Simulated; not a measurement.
Geometry optimisation: input, command and trajectory.

```yaml
crystal:
  lattice:
    - [3.487, 0.0, 0.0]
    - [0.0, 3.787, 0.0]
    - [0.0, 0.0, 8.529]
  atoms:
    - { symbol: Ti, position: [0.0, 0.5, 0.1108], spin: 0.76 }
    - { symbol: Ti, position: [0.5, 0.0, 0.8892], spin: 0.76 }
    - { symbol: Br, position: [0.5, 0.5, 0.328] }
    - { symbol: Br, position: [0.0, 0.0, 0.672] }
    - { symbol: O, position: [0.5, 0.5, 0.945] }
    - { symbol: O, position: [0.0, 0.0, 0.055] }
basis:
  ecutwfc: 420
kpoints:
  mp_grid: { grid: [8, 8, 4] }
hamiltonian:
  xc: pbe
  dispersion: d3bj
  hubbard: { sites: [{ species: Ti, l: d, u_eff: 4.0 }] }
scf:
  occupations: { method: gaussian, width: 0.02 }
output:
  forces: true
  stress: true
  eigenvalues: true
  populations: true
magnetization:
  spin_polarized: true
relax:
  adjacent_minimum: "off"
  f_tol: 0.005
  max_steps: 80
  cell: { stress_tol: 0.05 }
```

```bash
dft run input.yaml --threads 2 --pin off --max-ram 5120MiB --backend cpu --events-out ev --progress --plain --runs-dir out
```

Computed with DFT PBE+U+D3(BJ), scalar-relativistic, plane waves, PAW.

Of 9 frames 8 are shown, positions in Å and forces in eV/Å; the SCF threshold varies from step to step. Steps run on the plane waves of an earlier cell, with a Pulay correction in the pressure. The basis is chosen afresh for the last frame, the zero of the energies, and at times for earlier ones too; energy and pressure step there, also at an unchanged geometry.

```xyz
6
Lattice="3.4870 0.0000 0.0000 0.0000 3.7870 0.0000 0.0000 0.0000 8.5290" Properties=species:S:1:pos:R:3:forces:R:3 pbc="T T T" step=1 free_energy_over_end_meV_per_atom=12.80 pressure_GPa=3.39
Ti    0.0000    1.8935    0.9450    0.0000    0.0000   -0.0449
Ti    1.7435    0.0000    7.5840    0.0000    0.0000    0.0449
Br    1.7435    1.8935    2.7975    0.0000    0.0000    0.3966
Br    0.0000    0.0000    5.7315    0.0000    0.0000   -0.3966
O     1.7435    1.8935    8.0599    0.0000    0.0000    0.3967
O     0.0000    0.0000    0.4691    0.0000    0.0000   -0.3967
6
Lattice="3.6085 0.0000 0.0000 0.0000 3.7985 0.0000 0.0000 0.0000 8.4829" Properties=species:S:1:pos:R:3:forces:R:3 pbc="T T T" step=2 free_energy_over_end_meV_per_atom=2.68 pressure_GPa=-0.24
Ti    0.0000    1.8992    0.9341    0.0000    0.0000    0.2601
Ti    1.8042    0.0000    7.5488    0.0000    0.0000   -0.2601
Br    1.8042    1.8992    2.8101    0.0000    0.0000   -0.1133
Br    0.0000    0.0000    5.6728    0.0000    0.0000    0.1133
O     1.8042    1.8992    8.0643    0.0000    0.0000    0.1513
O     0.0000    0.0000    0.4186    0.0000    0.0000   -0.1513
6
Lattice="3.5812 0.0000 0.0000 0.0000 3.8021 0.0000 0.0000 0.0000 8.4697" Properties=species:S:1:pos:R:3:forces:R:3 pbc="T T T" step=3 free_energy_over_end_meV_per_atom=1.16 pressure_GPa=-0.07
Ti    0.0000    1.9011    0.9475    0.0000    0.0000    0.0351
Ti    1.7906    0.0000    7.5222    0.0000    0.0000   -0.0351
Br    1.7906    1.9011    2.8214    0.0000    0.0000   -0.0509
Br    0.0000    0.0000    5.6484    0.0000    0.0000    0.0509
O     1.7906    1.9011    8.0529    0.0000    0.0000    0.0989
O     0.0000    0.0000    0.4168    0.0000    0.0000   -0.0989
6
Lattice="3.5762 0.0000 0.0000 0.0000 3.8073 0.0000 0.0000 0.0000 8.5014" Properties=species:S:1:pos:R:3:forces:R:3 pbc="T T T" step=4 free_energy_over_end_meV_per_atom=0.97 pressure_GPa=0.07
Ti    0.0000    1.9037    0.9462    0.0000    0.0000   -0.0543
Ti    1.7881    0.0000    7.5552    0.0000    0.0000    0.0543
Br    1.7881    1.9037    2.8123    0.0000    0.0000    0.0528
Br    0.0000    0.0000    5.6890    0.0000    0.0000   -0.0528
O     1.7881    1.9037    8.0944    0.0000    0.0000    0.0165
O     0.0000    0.0000    0.4070    0.0000    0.0000   -0.0165
6
Lattice="3.5719 0.0000 0.0000 0.0000 3.8082 0.0000 0.0000 0.0000 8.4924" Properties=species:S:1:pos:R:3:forces:R:3 pbc="T T T" step=5 free_energy_over_end_meV_per_atom=0.84 pressure_GPa=0.04
Ti    0.0000    1.9041    0.9455    0.0000    0.0000   -0.0111
Ti    1.7860    0.0000    7.5469    0.0000    0.0000    0.0111
Br    1.7860    1.9041    2.8183    0.0000    0.0000    0.0059
Br    0.0000    0.0000    5.6741    0.0000    0.0000   -0.0059
O     1.7860    1.9041    8.0881    0.0000    0.0000    0.0009
O     0.0000    0.0000    0.4044    0.0000    0.0000   -0.0009
6
Lattice="3.5724 0.0000 0.0000 0.0000 3.8094 0.0000 0.0000 0.0000 8.4949" Properties=species:S:1:pos:R:3:forces:R:3 pbc="T T T" step=6 free_energy_over_end_meV_per_atom=0.86 pressure_GPa=0.00
Ti    0.0000    1.9047    0.9448    0.0000    0.0000   -0.0011
Ti    1.7862    0.0000    7.5502    0.0000    0.0000    0.0011
Br    1.7862    1.9047    2.8184    0.0000    0.0000   -0.0004
Br    0.0000    0.0000    5.6765    0.0000    0.0000    0.0004
O     1.7862    1.9047    8.0908    0.0000    0.0000   -0.0001
O     0.0000    0.0000    0.4042    0.0000    0.0000    0.0001
6
Lattice="3.5724 0.0000 0.0000 0.0000 3.8094 0.0000 0.0000 0.0000 8.4949" Properties=species:S:1:pos:R:3:forces:R:3 pbc="T T T" step=7 free_energy_over_end_meV_per_atom=0.01 pressure_GPa=0.07
Ti    0.0000    1.9047    0.9448    0.0000    0.0000   -0.0004
Ti    1.7862    0.0000    7.5502    0.0000    0.0000    0.0004
Br    1.7862    1.9047    2.8184    0.0000    0.0000   -0.0004
Br    0.0000    0.0000    5.6765    0.0000    0.0000    0.0004
O     1.7862    1.9047    8.0908    0.0000    0.0000    0.0000
O     0.0000    0.0000    0.4042    0.0000    0.0000    0.0000
6
Lattice="3.5757 0.0000 0.0000 0.0000 3.8100 0.0000 0.0000 0.0000 8.4987" Properties=species:S:1:pos:R:3:forces:R:3 pbc="T T T" step=9 free_energy_over_end_meV_per_atom=0.00 pressure_GPa=0.00
Ti    0.0000    1.9050    0.9444    0.0000    0.0000   -0.0006
Ti    1.7878    0.0000    7.5544    0.0000    0.0000    0.0006
Br    1.7878    1.9050    2.8172    0.0000    0.0000    0.0004
Br    0.0000    0.0000    5.6815    0.0000    0.0000   -0.0004
O     1.7878    1.9050    8.0946    0.0000    0.0000    0.0013
O     0.0000    0.0000    0.4041    0.0000    0.0000   -0.0013
```

It took 2.7 min on 2 threads of Arm Neoverse V2 (shared host), peak memory 0.93 GiB.

The state reached may not be the lowest one.